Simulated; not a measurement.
**SiTe2: the effect of functional**

The system is SiTe2.

```xyz
3
Lattice="3.7491 0.0000 0.0000 -1.8746 3.2468 0.0000 0.0000 0.0000 6.9834" Properties=species:S:1:pos:R:3 pbc="T T T"
Te    1.8746    1.0823    1.5824
Te    0.0000    2.1645    5.4010
Si    0.0000    0.0000    0.0000
```

The cell comes from a database or a generator and needn't be the stable form of this composition.

The cell isn't the ideal one: volume scaled by 0.96.

Alike in all runs:

| Quantity | Value |
| --- | --- |
| Program | unnamed code |
| Task | single point |
| Potentials or basis | built-in PAW |
| k mesh | 8 × 8 × 4 |
| Occupations | fermi-dirac, width 0.05 eV |
| Spin | no spin polarisation |

```csv
functional,cutoff,pressure (GPa),largest force (eV/Å)
LDA,420 eV (not typed: the program's choice for these potentials),-0.4,0.33
PBEsol,420 eV (not typed: the program's choice for these potentials),0.7,0.42
r2SCAN,500 eV (not typed: the program's choice for these potentials),?,?
```

Question: What does the run with functional r2SCAN give?

Answer: Pressure 2.5 GPa; largest force 0.41 eV/Å.

Caveats: the PAW data sets come from PBE, with cores solved anew for the run's functional, which leaves a small shift of forces and pressure; this functional lacks dispersion, which binds the layers, so the pressure and a relaxed spacing across them are unreliable (some runs).

Wall times with 3 atoms in the input: LDA single point, 3 s; PBEsol single point, 3 s; r2SCAN single point, 6.5 s. They ran on one thread of Intel Xeon at 2.3 GHz. Launch command: `dft run input.yaml --threads 1 --pin off --max-ram 3584MiB --backend cpu --events-out ev --progress --plain --runs-dir out`. The times give a sense of scale, and aren't a controlled comparison. The hosts were shared, and the program was a development build.
